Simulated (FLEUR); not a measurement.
AlAs under changes of volume

One of the cells (22.675 Å³/atom); the others are scaled copies at fixed shape and fractional positions:

```
CELL_PARAMETERS angstrom
0.00000 2.83040 2.83040
2.83040 0.00000 2.83040
2.83040 2.83040 0.00000
ATOMIC_POSITIONS crystal
As 0.75000 0.75000 0.75000
Al 0.00000 0.00000 0.00000
```

| Item | Value |
| --- | --- |
| Program | FLEUR MaX-R8.1 (later development tree) |
| Functional | LDA |
| Potentials or basis | all-electron |
| Basis | FLAPW |
| Kmax | 5.03 1/bohr |
| k mesh | 8 × 8 × 8 |
| Occupations | fermi-dirac, width 0.05 eV |
| Spin | no spin polarisation |

```csv
volume (Å³/atom),energy over the lowest point (meV/atom),gap on the mesh (eV)
21.314,?,?
21.768,1.28,1.28
22.675,0.00,1.35
23.582,14.64,1.41
24.035,26.93,1.40
```

Question: What does the run at 21.314 Å³/atom give?

Answer: Energy over the lowest point 9.04 meV/atom; gap on the mesh 1.25 eV.

Worked out: A Birch-Murnaghan fit of order 2 (a polynomial in V^(-2/3)) to the other rows has its minimum at 22.28 Å³/atom with B0 = V·E''(V) = 75 GPa. It gives 8.97 meV/atom at 21.314 Å³/atom, against the run's 9.04. A parabola through the other rows of the gap, of slope 2.87 eV per unit of ln V there, extrapolates to 1.22 eV, against the run's 1.25.

Energies are extrapolated to zero smearing.

A mesh can miss the band edges. Spin-orbit coupling on As is left out.

Run times: 5 timed runs behind this (LDA equation of state; inputs of 2 atoms) needed 71 to 92 s of wall time each (median 81 s), on one thread of Intel Xeon 6975P-C (Granite Rapids). Launch command: `inpgen -f crystal.txt -profile fastHighL; fleur_MPI`. The hosts were shared with other jobs.
